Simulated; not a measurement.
Li2FeS2:

```
Fe S Li
1.0
    -1.69477    2.32935    5.51885
     1.69477   -2.32935    5.51885
     1.69477    2.32935   -5.51885
Fe S Li
1 2 2
Direct
  0.00000 0.00000 0.00000
  0.13619 0.63619 0.50000
  0.86381 0.36381 0.50000
  0.30159 0.30159 0.00000
  0.69841 0.69841 0.00000
```

The cell comes from a database or a generator and needn't be the stable form of this composition.

Base run:

* Program: an electronic-structure code
* Functional: PBE
* Potentials or basis: built-in PAW
* Cutoff: 420 eV (not typed: the program's choice for these potentials)
* k mesh: 8 × 8 × 8
* Occupations: fermi-dirac, width 0.05 eV
* Spin: collinear spin, ferromagnetic start
* Starting moments: [3.0, 0.0, 0.0, 0.0, 0.0] μB
* Fixed moment: 3 μB

Its results: pressure 3.6 GPa; site moments Fe +2.61; S +0.05; Li +0.01 μB; largest force 0.844 eV/Å.

Q: After a change of settings the same cell gave: pressure 9.2 GPa; site moments Fe +3.72; S +0.33; Li +0.06 μB; largest force 2.178 eV/Å. Which change was it?
A. fixed moment from 3 μB to 3.8 μB; moments at the start from [3.0, 0.0, 0.0, 0.0, 0.0] to [3.8, 0.0, 0.0, 0.0, 0.0]
B. fixed moment from 3 μB to 4.5 μB; moments at the start from [3.0, 0.0, 0.0, 0.0, 0.0] to [4.5, 0.0, 0.0, 0.0, 0.0]
C. fixed moment from 3 μB to 1.5 μB; moments at the start from [3.0, 0.0, 0.0, 0.0, 0.0] to [1.5, 0.0, 0.0, 0.0, 0.0]
D. fixed moment from 3 μB to 6 μB; moments at the start from [3.0, 0.0, 0.0, 0.0, 0.0] to [6.0, 0.0, 0.0, 0.0, 0.0]

A: D.

Caveats: the total moment is fixed, so each spin has its own Fermi level; a cell with one magnetic atom can't hold antiferromagnetic order, which such compounds often take; the thresholds are loose for stress; forces of over 1 eV/Å show positions far from the minimum, so gaps and moduli don't describe the material at rest (some runs).

Run times: 6 timed runs behind this (PBE single point; inputs of 5 atoms) needed 16 to 28 s of wall time each (median 20 s), on 2 threads of Arm Neoverse V1. Launch command: `dft run input.yaml --threads 2 --pin off --max-ram 5632MiB --backend cpu --events-out ev --progress --plain --runs-dir out`. The hosts were shared, and the program was a development build.
